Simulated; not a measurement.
## BN: Li interstitial

Computed with an electronic-structure code, DFT PBE, scalar-relativistic, plane waves, PAW. (420 eV cutoff, 5×5×3 k-mesh, Gaussian smearing of 0.01 eV, collinear spin in charge 0 alone)

Host crystal, relaxed:

```yaml
crystal:
  lattice:
    - [2.51218, 0.00000, 0.00000]
    - [-1.25609, 2.17561, 0.00000]
    - [0.00000, 0.00000, 8.34316]
  atoms:
    - { symbol: B, position: [0.33333, 0.66667, 0.25000] }
    - { symbol: B, position: [0.66667, 0.33333, 0.75000] }
    - { symbol: N, position: [0.33333, 0.66667, 0.75000] }
    - { symbol: N, position: [0.66667, 0.33333, 0.25000] }
```

Supercell of 16 atoms, rows in host cell vectors: -2 0 0; 0 -2 0; 0 0 1. Atoms relax at the host's cell, keeping the symmetry that the supercell leaves at the site. The cell is small, so energies carry finite-size errors of tenths of an eV. The host's Kohn–Sham gap is 4.40 eV. Atoms are taken from and returned to the elements' standard states. Charged cells are corrected for image charges with the computed static dielectric tensor (mean 4.4) and aligned with the host's potential at far atoms (alignment terms reach 0.15 eV). No band-filling term is added, and the Fermi level counts from the host's valence band top.

Starting moments were lost in some runs.

Defect: Li interstitial at (0.000, 0.000, 0.000) of the host cell.

What is the formation energy of the neutral defect?

1.71 eV.

Does the neutral defect carry a moment, and how do its surroundings relax?

It changes the cell's moment by 0.26 μB (a fraction, from partly filled bands). The nearest neighbours before are 6 N at 2.54 Å, 6 B at 2.54 Å; after relaxation the atoms near the site are 6 N at 2.85 Å, 6 B at 2.87 Å; the largest move is 0.43 Å.

Charges +1, 0 were computed. Which is stable where in the gap?

Among the charges computed the stable one is +1 at the valence band top, changing to 0 at 4.22 eV. In charge 0 the cell has partly filled bands: a level of the defect may be part filled, the carrier may sit in the host's bands, or levels may cross between the k points, so transitions that involve it are doubtful. Other sites of the defect weren't tried. Levels between neighbouring charges: (+1/0) 4.22 eV.

Time and hardware: 6 of the runs behind this needed 0.82 to 48 s of wall time each (median 3.6 s), on 1 to 8 threads of Arm Neoverse V2 (where recorded). For example: PBE single point (16 atoms), 1.2 s on 4 threads; PBE relaxation (2 runs, 17 atoms), 13 to 48 s each on 4 threads. Launch command of the longest: `dft run input.yaml --threads 4 --pin off --max-ram 8192MiB --backend cpu --events-out ev --progress --plain --runs-dir out`. The times give a sense of scale, and aren't a controlled comparison. Some machines were shared, so the times are rough. The program was a development build.
